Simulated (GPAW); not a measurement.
# GaP (P6_3mc) in GPAW: reference runs

Aim: a first look at GaP with PBEsol, on the cell as given.

Everything below comes from runs of GPAW 26.7.0. Logs are shortened: lines on timing, memory, paths and dates and some standing lists are left out, and cuts for length are marked. The log counts tension as positive stress, the text compression.

## (1) The crystal as given

Symmetry: P6_3mc, No. 186, hexagonal system. The conventional cell has a = 3.842 Å, b = 3.842 Å, c = 6.333 Å, α = 90.00°, β = 90.00°, γ = 120.00°. Around Ga (site symmetry 3m) lie 4 P at 2.36 to 2.37 Å. P (site symmetry 3m) is surrounded by 4 Ga at 2.36 to 2.37 Å.

Measurements of this composition are mostly on another form, of space group No. 216.

## (2) Single point, PBEsol

Input file run.py:

```python
from ase import Atoms
from ase.dft.bandgap import bandgap
from ase.io import write
from ase.units import GPa
from gpaw import GPAW, PW, setup_paths

setup_paths.insert(0, '.')

atoms = Atoms(['Ga', 'Ga', 'P', 'P'],
              cell=[[3.8417188846, 0.0, 0.0],
                    [-1.9208594423, 3.3270261483, 0.0],
                    [0.0, 0.0, 6.33293273]],
              scaled_positions=[[0.3333333333, 0.6666666667, 0.00005449],
                                [0.6666666667, 0.3333333333, 0.50005449],
                                [0.3333333333, 0.6666666667, 0.37394551],
                                [0.6666666667, 0.3333333333, 0.87394551]],
              pbc=True)

calc = GPAW(mode=PW(600),
            xc='PBEsol',
            kpts={'size': (8, 8, 4), 'gamma': True},
            occupations={'name': 'fermi-dirac', 'width': 0.05},
            nbands=18,
            convergence={'density': 1e-05, 'energy': 1e-05},
            maxiter=150,
            txt='gpaw.txt')
atoms.calc = calc
energy = atoms.get_potential_energy()
forces = atoms.get_forces()
stress = atoms.get_stress()
calc.write('gs.gpw')
write('result.traj', atoms)
print(f'Energy: {energy:.6f} eV')
print('Forces (eV/A):')
print(forces.round(4))
print('Stress (GPa):', (stress / GPa).round(3))
print('Fermi level:', round(calc.get_fermi_level(), 4), 'eV')
print(f'Gap: {bandgap(calc)[0]:.4f} eV, direct: {bandgap(calc, direct=True)[0]:.4f} eV')
```

Potentials or basis: PAW data sets generated in the run's folder for this functional, pw.

The run is started by

```bash
gpaw-setup -f PBEsol Ga P
OMP_NUM_THREADS=1 python run.py
```

gpaw.txt:

```text
__  _  _
 | _ |_)|_||  |
 |__||  | ||/\| - 26.7.0

Input parameters:
  mode=PW(ecut=600.0),
  convergence={'density': 1e-05, 'energy': 1e-05},
  kpts=MonkhorstPack(size=(8, 8, 4), gamma=True),
  maxiter=150,
  nbands=18,
  occupations=Occupations(name='fermi-dirac', width=0.05),
  xc=XC(name='PBEsol')

Diagonalizing LCAO Hamiltonian
Converting LCAO to pw mode

            P

            Ga
        P

        Ga

Atoms  # Å, Bohr magnetons
|   | symbol |         x |        y |        z |    initial magnetic moments |
|---|--------|-----------|----------|----------|-----------------------------|
| 0 |     Ga | -0.000000 | 2.218017 | 0.000345 | ( 0.0000,  0.0000,  0.0000) |
| 1 |     Ga |  1.920859 | 1.109009 | 3.166811 | ( 0.0000,  0.0000,  0.0000) |
| 2 |      P | -0.000000 | 2.218017 | 2.368172 | ( 0.0000,  0.0000,  0.0000) |
| 3 |      P |  1.920859 | 1.109009 | 5.534638 | ( 0.0000,  0.0000,  0.0000) |

Unit cell  # Å
| periodic |         x |        y |        z |  lengths |     angles |
|----------|-----------|----------|----------|----------|------------|
|      yes |  3.841719 | 0.000000 | 0.000000 | 3.841719 |  90.000000 |
|      yes | -1.920859 | 3.327026 | 0.000000 | 3.841719 |  90.000000 |
|      yes |  0.000000 | 0.000000 | 6.332933 | 6.332933 | 120.000000 |

Number of symmetries: 6
Symmetry operations  # r_c * U_cc + t_c -> r_c
|   | kind |            matrix            |
|---|------|------------------------------|
| 0 |  σ   |  1, 1, 0,  0,-1, 0,  0, 0, 1 |
| 1 |  E   |  1, 0, 0,  0, 1, 0,  0, 0, 1 |
| 2 |  C3  |  0, 1, 0, -1,-1, 0,  0, 0, 1 |
| 3 |  σ   |  0,-1, 0, -1, 0, 0,  0, 0, 1 |
| 4 |  σ   | -1, 0, 0,  1, 1, 0,  0, 0, 1 |
| 5 |  C3  | -1,-1, 0,  1, 0, 0,  0, 0, 1 |

BZ-sampling:
  Number of BZ points: 256
  Number of IBZ points: 35

  Monkhorst-Pack size: [8, 8, 4]
  Monkhorst-Pack shift: [0.0625, 0.0625, 0.125]

K-points  # in reciprocal-cell coordinates
|     |                                coordinates |     weight |
|-----|--------------------------------------------|------------|
|   0 | (  0.00000000,   0.00000000,   0.00000000) | 0.00390625 |
|   1 | (  0.00000000,   0.00000000,   0.25000000) | 0.00781250 |
|   2 | (  0.00000000,   0.00000000,   0.50000000) | 0.00390625 |
|   3 | (  0.12500000,   0.00000000,  -0.25000000) | 0.02343750 |
|   4 | (  0.12500000,   0.00000000,   0.00000000) | 0.02343750 |
|   5 | (  0.12500000,   0.00000000,   0.25000000) | 0.02343750 |
|   6 | (  0.12500000,   0.00000000,   0.50000000) | 0.02343750 |
|   7 | (  0.25000000,  -0.12500000,   0.00000000) | 0.02343750 |
|   8 | (  0.25000000,  -0.12500000,   0.25000000) | 0.04687500 |
|   9 | (  0.25000000,  -0.12500000,   0.50000000) | 0.02343750 |
| ... |                                            |            |
|  34 | (  0.50000000,   0.50000000,   0.50000000) | 0.01171875 |

Plane wave coefficients: 2743
Cutoff: 600.0 eV

Spin-components: 1 (collinear spins)
Bands:           18
Projectors:      20
Spin-degeneracy: 2
Datatype:        complex128

Parallelization:
  kpt:    1
  domain: 1
  band:   1

Density:
  Valence electrons: 16.0
  Components: 1
  Grid points: [24 24 36]
  Charge: 0.0  # |e|

Potential:
  Grid points: [24 24 36]

species:
  Ga:
    name:    Gallium
    Z:       31.0
    valence: 3
    core:    28
    charge:  0.0  # [|e|]
    compensation charges:
      type: gauss
      rc: 0.37  # [Å]
      lmax: 2
    cutoffs:
      filter: 2.06  # [Å]
      core: 4.17  # [Å]
    projectors
    | kind |    occ | energy [eV] | rcut [Å] |
    |------|--------|-------------|----------|
    |   4s |  2.000 |      -8.959 |    1.164 |
    |   4p |  1.000 |      -2.572 |    1.164 |
    |    s |        |      18.252 |    1.164 |
    |    p |        |      24.640 |    1.164 |
    |    d |        |       0.000 |    1.164 |

    Using partial waves for Ga as LCAO basis

  P:
    name:    Phosphorus
    Z:       15.0
    valence: 5
    core:    10
    charge:  0.0  # [|e|]
    compensation charges:
      type: gauss
      rc: 0.30  # [Å]
      lmax: 2
    cutoffs:
      filter: 1.69  # [Å]
      core: 1.81  # [Å]
    projectors
    | kind |    occ | energy [eV] | rcut [Å] |
    |------|--------|-------------|----------|
    |   3s |  2.000 |     -13.916 |    0.953 |
    |   3p |  3.000 |      -5.479 |    0.953 |
    |    s |        |      13.296 |    0.953 |
    |    p |        |      21.732 |    0.953 |
    |    d |        |       0.000 |    0.953 |

    Using partial waves for P as LCAO basis

Reference energy: -124262.654273  # eV

eigensolver:
  PPCG
  Converge bands: occupied
  niter=2

density mixing:
  MSR1-Mixer
  Pratt-step length: 0.05
  Maximum mixing coefficient: 0.75
  Old densities: 10
  SVD Regularization: 0.005
  Good broyden scale: 1.0
  Trust region scale: 1.0
  Backstep threshold: 4.0
  History deletion threshold: 6.0
  Fourier metric: weight=20.0, sigma=0.015

occupation numbers:
  Fermi-Dirac:
    width: 0.0500  # eV

poisson solver:
  ecut: 4800.0  # eV

xc functional:
  name: PBEsol with 2 nearest neighbor stencil

convergence criteria:
- Maximum integral of absolute [dens]ity change: 1e-05 electrons / valence electron
- Maximum [total energy] change in last 3 cyles: 1e-05 eV / valence electron
- Maximum integral of absolute [eigenst]ate change: 4e-08 eV^2 / valence electron
maximum number of iterations: 150

SCF iterations
|iter     | |      energy | eigst |  dens |
|---------|-|-------------|-------|-------|
|iter:   1| |  -19.992017 | -0.28 |       |
|iter:   2| |  -19.928586 | -2.24 | -0.85 |
|iter:   3| |  -19.621417 | -1.86 | -0.89 |
|iter:   4| |  -19.619343 | -3.25 | -1.53 |
|iter:   5| |  -19.619594 | -4.35 | -2.09 |
|iter:   6| |  -19.619665 | -5.65 | -2.76 |
|iter:   7| |  -19.619666c| -7.23 | -3.88 |
|iter:   8| |  -19.619666c| -7.55c| -4.44 |
|iter:   9| |  -19.619666c| -8.14c| -4.71 |
|iter:  10| |  -19.619666c| -8.86c| -5.39c|

Converged in 10 steps
Energy contributions relative to reference atoms: (reference = -124262.654273)

Energy contributions:
  Kinetic:          47.216389
  Coulomb:         -41.627565
  Zero:              0.020425
  External:          0.000000
  Xc:              -25.228915
  Entropy:          -0.000000
  Spinorbit:         0.000000
  ----------------------------
  Free energy:     -19.619666
  Extrapolated:    -19.619666

dipole moment: (-0.000029, -0.000045, -12.660136)  # |e|*Ang

Fermi level: 5.634
Eigenvalues  # (at kpt = [0.000, 0.000, 0.000])
| band index |      eig [eV] | occ [0-2] |
|------------|---------------|-----------|
|          0 |        -7.638 |     2.000 |
|          1 |        -5.707 |     2.000 |
|          2 |        -1.811 |     2.000 |
|          3 |         3.716 |     2.000 |
|          4 |         3.716 |     2.000 |
|          5 |         4.782 |     2.000 |
|          6 |         4.969 |     2.000 |
|          7 |         4.969 |     2.000 |
|          8 |         6.291 |     0.000 |
|          9 |         6.794 |     0.000 |
|         10 |         8.588 |     0.000 |
|         11 |         8.588 |     0.000 |
|         12 |         8.968 |     0.000 |
|         13 |        10.467 |     0.000 |
|         14 |        10.467 |     0.000 |
|         15 |        12.803 |     0.000 |
|        ... |               |           |
|         17 |        13.193 |     0.000 |

Gap: 1.322 eV
Transition (v -> c):
  (s=0, k=0, n=7, [0.00, 0.00, 0.00]) -> (s=0, k=0, n=8, [0.00, 0.00, 0.00])
No difference between direct/indirect transitions

Forces  # eV/Ang
|        x |        y |        z |
|----------|----------|----------|
|  0.00000 |  0.00000 |  0.00742 |  # Ga   0
| -0.00000 | -0.00000 |  0.00739 |  # Ga   1
|  0.00000 |  0.00000 | -0.00746 |  # P    2
| -0.00000 | -0.00000 | -0.00738 |  # P    3

Stress tensor  # eV/Ang^3
|         x |         y |         z |
|-----------|-----------|-----------|
| -0.009669 |  0.000000 |  0.000000 |
|  0.000000 | -0.009669 |  0.000000 |
|  0.000000 |  0.000000 | -0.009028 |

# Writing to gs.gpw (mode='')
```

Wall time 50 s (1 thread of Intel Xeon at 2.50GHz (Skylake/Cascade Lake), shared host); peak memory 0.2 GiB.

What came out:

| Property | Result |
| --- | --- |
| Free energy | -19.6197 eV |
| Pressure | 1.5 GPa |
| Largest force | 0.007 eV/Å |
| Band gap on the k mesh | 1.32 eV, direct |

Forces in eV/Å, atoms in the order of the input:
```
Ga   0.000  0.000  0.007
Ga   0.000  0.000  0.007
P    0.000  0.000 -0.007
P    0.000  0.000 -0.007
```

Stress tensor (GPa, compression positive):
```
1.55 0.00 0.00
0.00 1.55 0.00
0.00 0.00 1.45
```

 A hybrid or GW would open this gap; PBEsol tends to underestimate it.
